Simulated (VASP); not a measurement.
A run of VASP 6.6.1 is set up as follows.

Contents of INCAR:

```
PREC = Accurate
ENCUT = 520
EDIFF = 1E-6
ISMEAR = 0
SIGMA = 0.02
LREAL = F
LASPH = T
NELM = 100
ALGO = Fast
ISIF = 2
LWAVE = F
LCHARG = F
GGA = PE
NBANDS = 40
```

The input KPOINTS:

```
Automatic mesh
0
Gamma
  4 4 4
```

The input POSCAR:

```
MgTe2
1.0
    7.1042578114      0.0000000000      0.0000000000
    0.0000000000      7.1042578114      0.0000000000
    0.0000000000      0.0000000000      7.1042578114
Mg Te
4 8
Direct
    0.0000000000      0.0000000000      0.0000000000
    0.5000000000      0.0000000000      0.5000000000
    0.5000000000      0.5000000000      0.0000000000
    0.0000000000      0.5000000000      0.5000000000
    0.3867044510      0.3867044510      0.3867044510
    0.1132955490      0.6132955490      0.8867044510
    0.8867044510      0.1132955490      0.6132955490
    0.6132955490      0.8867044510      0.1132955490
    0.6132955490      0.6132955490      0.6132955490
    0.8867044510      0.3867044510      0.1132955490
    0.1132955490      0.8867044510      0.3867044510
    0.3867044510      0.1132955490      0.8867044510
```

Potentials or basis: VASP PAW PBE potentials, release 64 (Mg, Te).

The run is started by

```sh
$ cat potpaw_PBE.64/Mg/POTCAR potpaw_PBE.64/Te/POTCAR > POTCAR
$ mpirun -np 1 vasp_std > vasp.out
```

What does it give for the pressure?

0.0 GPa.

What does it give for the band gap on the k mesh?

1.13 eV, indirect (least direct gap 1.14 eV).

Forces on the atoms (eV/Å):
```
Mg   0.000  0.000  0.000
Mg   0.000  0.000  0.000
Mg   0.000  0.000  0.000
Mg   0.000  0.000  0.000
Te  -0.011 -0.011 -0.011
Te   0.011  0.011 -0.011
Te  -0.011  0.011  0.011
Te   0.011 -0.011  0.011
Te   0.011  0.011  0.011
Te  -0.011 -0.011  0.011
Te   0.011 -0.011 -0.011
Te  -0.011  0.011 -0.011
```

Caveat: spin-orbit coupling is left out, which moves the levels of the heavy elements. Expect the measured gap to be larger: semilocal functionals such as PBE lack the derivative discontinuity.

The PBE single point behind this (12 atoms in its input) took 1.9 min on one MPI rank of Intel Xeon 6975P-C (Granite Rapids). The host was shared with other jobs.
